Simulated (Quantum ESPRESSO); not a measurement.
Wanted: the native input for a Quantum ESPRESSO 7.5 run.

```
Task                : band structure
Functional          : PBEsol
Potentials or basis : GBRV 1.5 PBEsol
Cutoff              : 612 eV
Density cutoff      : 4898 eV
k mesh              : 11 × 11 × 11
Occupations         : fermi-dirac, width 0.05 eV
Spin                : no spin polarisation
Mixing beta         : 0.5
Most SCF iterations : 120
SCF threshold       : 4e-10 Ry
```

PdRh:

```xyz
2
Lattice="1.3792 0.7963 4.4952 -1.3792 0.7963 4.4952 0.0000 -1.5926 4.4952" Properties=species:S:1:pos:R:3 pbc="T T T"
Pd    0.0000    0.0000    0.0000
Rh    0.0000    0.0000    6.7429
```

The cell comes from a database or a generator and needn't be the stable form of this composition.

The input as run:

pw.in

```
&CONTROL
  calculation = 'scf'
  prefix = 'pwscf'
  outdir = './tmp'
  pseudo_dir = './pseudo'
  tprnfor = .true.
  tstress = .true.
  disk_io = 'low'
/
&SYSTEM
  ibrav = 0
  celldm(1) = 8
  nat = 2
  ntyp = 2
  ecutwfc = 45
  ecutrho = 360
  nbnd = 23
  occupations = 'smearing'
  smearing = 'fd'
  degauss = 0.00367493
/
&ELECTRONS
  conv_thr = 4d-10
  electron_maxstep = 120
  mixing_beta = 0.5
/
ATOMIC_SPECIES
Pd   106.4200 pd_pbesol_v1.4.uspp.F.UPF
Rh   102.9055 rh_pbesol_v1.4.uspp.F.UPF
CELL_PARAMETERS alat
  0.3257923207205   0.1880962840740   1.0618479873758
 -0.3257923207205   0.1880962840740   1.0618479873758
  0.0000000000000  -0.3761925681480   1.0618479873758
ATOMIC_POSITIONS crystal
Pd     0.0000000000    0.0000000000    0.0000000000
Rh     0.5000000000    0.5000000000    0.5000000000
K_POINTS automatic
11 11 11 0 0 0
```

bands.in

```
&CONTROL
  calculation = 'bands'
  prefix = 'pwscf'
  outdir = './tmp'
  pseudo_dir = './pseudo'
  disk_io = 'low'
  verbosity = 'high'
/
&SYSTEM
  ibrav = 0
  celldm(1) = 8
  nat = 2
  ntyp = 2
  ecutwfc = 45
  ecutrho = 360
  nbnd = 23
  occupations = 'smearing'
  smearing = 'fd'
  degauss = 0.00367493
/
&ELECTRONS
  conv_thr = 1d-08
  electron_maxstep = 120
  mixing_beta = 0.5
  diago_full_acc = .true.
  startingwfc = 'random'
/
ATOMIC_SPECIES
Pd   106.4200 pd_pbesol_v1.4.uspp.F.UPF
Rh   102.9055 rh_pbesol_v1.4.uspp.F.UPF
CELL_PARAMETERS alat
  0.3257923207205   0.1880962840740   1.0618479873758
 -0.3257923207205   0.1880962840740   1.0618479873758
  0.0000000000000  -0.3761925681480   1.0618479873758
ATOMIC_POSITIONS crystal
Pd     0.0000000000    0.0000000000    0.0000000000
Rh     0.5000000000    0.5000000000    0.5000000000
K_POINTS crystal
60
 0.0000000000  0.0000000000  0.0000000000 1
 0.0625000000  0.0000000000  0.0000000000 1
 0.1250000000  0.0000000000  0.0000000000 1
 0.1875000000  0.0000000000  0.0000000000 1
 0.2500000000  0.0000000000  0.0000000000 1
 0.3125000000  0.0000000000  0.0000000000 1
 0.3750000000  0.0000000000  0.0000000000 1
 0.4375000000  0.0000000000  0.0000000000 1
 0.5000000000  0.0000000000  0.0000000000 1
 0.5000000000  0.0375171676 -0.0375171676 1
 0.5000000000  0.0750343352 -0.0750343352 1
 0.5000000000  0.1125515028 -0.1125515028 1
 0.5000000000  0.1500686704 -0.1500686704 1
 0.5000000000  0.1875858380 -0.1875858380 1
 0.8124141620  0.5000000000  0.1875858380 1
 0.7777014774  0.5000000000  0.2222985226 1
 0.7429887927  0.5000000000  0.2570112073 1
 0.7082761080  0.5000000000  0.2917238920 1
 0.6735634233  0.5000000000  0.3264365767 1
 0.6388507387  0.5000000000  0.3611492613 1
 0.6041380540  0.5000000000  0.3958619460 1
 0.5694253693  0.5000000000  0.4305746307 1
 0.5347126847  0.5000000000  0.4652873153 1
 0.5000000000  0.5000000000  0.5000000000 1
 0.3750000000  0.3750000000  0.3750000000 1
 0.2500000000  0.2500000000  0.2500000000 1
 0.1250000000  0.1250000000  0.1250000000 1
 0.0000000000  0.0000000000  0.0000000000 1
 0.0312539017  0.0000000000 -0.0312539017 1
 0.0625078035  0.0000000000 -0.0625078035 1
 0.0937617052  0.0000000000 -0.0937617052 1
 0.1250156069  0.0000000000 -0.1250156069 1
 0.1562695086  0.0000000000 -0.1562695086 1
 0.1875234104  0.0000000000 -0.1875234104 1
 0.2187773121  0.0000000000 -0.2187773121 1
 0.2500312138  0.0000000000 -0.2500312138 1
 0.2812851155  0.0000000000 -0.2812851155 1
 0.3125390173  0.0000000000 -0.3125390173 1
 0.3437929190  0.0000000000 -0.3437929190 1
 0.6562070810  0.3437929190  0.0000000000 1
 0.6249656648  0.3750343352  0.0000000000 1
 0.5937242486  0.4062757514  0.0000000000 1
 0.5624828324  0.4375171676  0.0000000000 1
 0.5312414162  0.4687585838  0.0000000000 1
 0.5000000000  0.5000000000  0.0000000000 1
 0.6562070810  0.6562070810  0.1875858380 1
 0.6405863729  0.6405863729  0.2188272542 1
 0.6249656648  0.6249656648  0.2500686704 1
 0.6093449567  0.6093449567  0.2813100866 1
 0.5937242486  0.5937242486  0.3125515028 1
 0.5781035405  0.5781035405  0.3437929190 1
 0.5624828324  0.5624828324  0.3750343352 1
 0.5468621243  0.5468621243  0.4062757514 1
 0.5312414162  0.5312414162  0.4375171676 1
 0.5156207081  0.5156207081  0.4687585838 1
 0.5000000000  0.5000000000  0.5000000000 1
 0.5000000000  0.0000000000  0.0000000000 1
 0.6041380540  0.1145976397  0.1145976397 1
 0.7082761080  0.2291952793  0.2291952793 1
 0.8124141620  0.3437929190  0.3437929190 1
```

Potentials or basis: GBRV 1.5 PBEsol.

The run is started by

```sh
$ OMP_NUM_THREADS=1 mpirun -n 2 pw.x -nk 2 -in pw.in > pw.out
$ OMP_NUM_THREADS=1 mpirun -n 2 pw.x -nk 2 -in bands.in > bands.out
```

Results of the run:

```yaml
Pressure: -11.3 GPa
Band_gap_on_the_k_mesh: none (metal or under the smearing width)
```

Wall time 100 s on 2 MPI ranks on Arm Neoverse V1, with other jobs on the host, peak memory 0.34 GiB a rank.
